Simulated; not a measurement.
Runs of the program on MoW. It takes space group Cmmm (No. 65, orthorhombic). The conventional cell has a = 3.159 Å, b = 4.469 Å, c = 4.487 Å, α = 90.00°, β = 90.00°, γ = 90.00°. W (site symmetry mmm) is surrounded by 4 W at 2.74 Å and 4 Mo at 2.74 Å. Mo (site symmetry mmm) has 4 Mo at 2.74 Å and 4 W at 2.74 Å as nearest neighbours. The cell comes from a database or a generator and needn't be the stable form of this composition.

```csv
task,level,spin,k mesh,cutoff (eV),points for each segment of the path,mesh quality,V0 of scaled cells (Å³/atom),B0 (GPa)
equation of state,PBE0,off,6 × 6 × 4,420,-,coarse,15.58,(c)
equation of state,LDA,off,10 × 10 × 6,420,-,not flagged,15.25,312
equation of state,PBEsol,off,10 × 10 × 6,420,-,not flagged,15.52,(b)
equation of state,HSE06,off,6 × 6 × 4,420,-,coarse,15.57,(a)
equation of state,r2SCAN,off,10 × 10 × 6,500,-,not flagged,15.79,294
```

Alike in all rows: potentials or basis built-in PAW; cell as given; smearing fermi-dirac 0.05 eV.

Q: Estimate the missing entries.

A: (a) 315; (b) 301; (c) 318.

Caveats: some runs use coarse meshes; the cell was scaled at fixed shape and fractional positions, which overstates the stiffness of a crystal with free parameters, most of all of layers and chains; the PAW data sets come from PBE, with cores solved anew for the run's functional, which leaves a small shift of forces and pressure.

Not every run made on this cell is shown here.

Wall time of the runs with 2 atoms in the input: PBEsol equation of state, 23 s on one thread; r2SCAN equation of state, 28 s on 2 threads; LDA equation of state, 28 s on one thread; HSE06 equation of state, 2.1 min on 2 threads; PBE0 equation of state, 5.4 min on 2 threads. They ran on various AMD EPYC and Intel Xeon processors. Each time covers all that its run computed. The hosts were shared with other jobs. The program was a development build.
